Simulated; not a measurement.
**Convergence of Al2O3 with the plane-wave cutoff**

Level of theory: DFT PBEsol, scalar-relativistic, plane waves, PAW.

```
Al O
1.0
     4.82634   -2.74408    0.03625
     4.83747    2.76363   -0.01404
     0.01131   -0.04499    4.86426
Al O
4 6
Direct
  0.97097 0.68681 0.91451
  0.35706 0.99148 0.92576
  0.65012 0.00481 0.44708
  0.98792 0.33707 0.44295
  0.79401 0.20750 0.48816
  0.91663 0.65360 0.56479
  0.34736 0.11275 0.56212
  0.64713 0.91555 0.07605
  0.11134 0.32050 0.08580
  0.22305 0.78825 0.99677
```

The Γ-centred k-mesh is 6×6×6, the occupation rule is Gaussian smearing, 0.02 eV and the spin treatment is unpolarised. The valence charge of the PAW sets is Al 3, O 6.

The atoms are held and the plane-wave cutoff is swept. Energies are extrapolated to zero smearing and count from the reference run, 600 eV. The cell was strained and its atoms displaced at random, so that forces don't vanish. Pressure is positive in compression and holds a correction for the finite cutoff (Pulay stress).

Times are rough; the reference took 62 s on 2 threads of Arm Neoverse N1, on a shared host, peak memory 0.83 GiB.

(1) Tried: 200, 250, 300, 350, 420, 600 eV. From which plane-wave cutoff on does the energy per atom stay within 100, 10 and 1 meV of the reference?

Results:

(1) 350 for 100 meV, 420 for 10 meV, none but the reference for 1 meV. The reference itself isn't shown to be converged. At 420 eV, where the energy is within 10 meV, force components already agree to within 0.002 eV/Å, where the largest force is 7.023 eV/Å.

```tsv
cutoff (eV)	ΔE (meV/atom)	P (GPa)	largest change of a force component (eV/Å)	gap on mesh (eV)	plane waves at Γ	wall time (s)
200	4121	15.48	1.354	2.995	833	19
250	1173	9.10	0.321	3.368	1175	24
300	291	7.71	0.129	3.480	1519	33
350	58.8	7.40	0.026	3.516	1947	35
420	3.74	7.39	0.002	3.525	2531	48
600	0.00	7.40	0.000	3.526	4315	62
```

This form isn't the usual stable structure of the compound.